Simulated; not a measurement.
Runs of the program on MnPd. The structure is tetragonal, space group P4/mmm (No. 123). Conventional cell: a = 2.877 Å, b = 2.877 Å, c = 3.585 Å, α = 90.00°, β = 90.00°, γ = 90.00°. Pd (site symmetry 4/mmm) is surrounded by 8 Mn at 2.71 Å and 4 Pd at 2.88 Å. Mn (site symmetry 4/mmm) has 8 Pd at 2.71 Å and 4 Mn at 2.88 Å as nearest neighbours.

```csv
task,level,cell,points for each segment of the path,gap on the mesh (eV),pressure (GPa),moment (μB),relaxed volume (Å³/atom)
relaxation of cell and atoms,B3LYP,relaxed,-,none,0.0,(a),16.22
band structure,HSE06,as given,4,none,(b),4.78,-
relaxation of cell and atoms,PBE0,relaxed,-,none,0.0,4.70,15.52
single point,PBE0,as given,-,none,6.0,4.70,-
```

Alike in all rows: potentials or basis built-in PAW; spin collinear, ferromagnetic start; k mesh 5 × 5 × 4; cutoff (eV) 420; smearing fermi-dirac 0.05 eV; the mesh is coarse, so values aren't converged.

Problem. Estimate the missing entries.

Solution. (a) 4.74; (b) 6.6.

Caveats: all runs use coarse meshes; the magnetic or orbital state may not be the lowest; the PAW data sets come from PBE, with cores solved anew for the run's functional, which leaves a small shift of forces and pressure; the plane-wave basis is chosen anew once the cell has moved, so the energies of steps on either side of that aren't comparable (some runs); the thresholds are loose for stress (some runs).

A k mesh can miss the band edges, and the runs leave out spin-orbit coupling on Pd.

A gap of «none» marks a metal or a gap under the smearing width.

Wall time of the runs with 2 atoms in the input: PBE0 single point, 29 s; PBE0 cell relaxation, 2.2 min; B3LYP cell relaxation, 2.3 min; HSE06 band structure, 3.1 min. They ran on 2 threads of Intel Xeon Platinum 8375C (Ice Lake) or Intel Xeon Platinum 8488C (Sapphire Rapids). The times give a sense of scale, and aren't a controlled comparison. The hosts were shared, so the times are rough. The program was a development build.
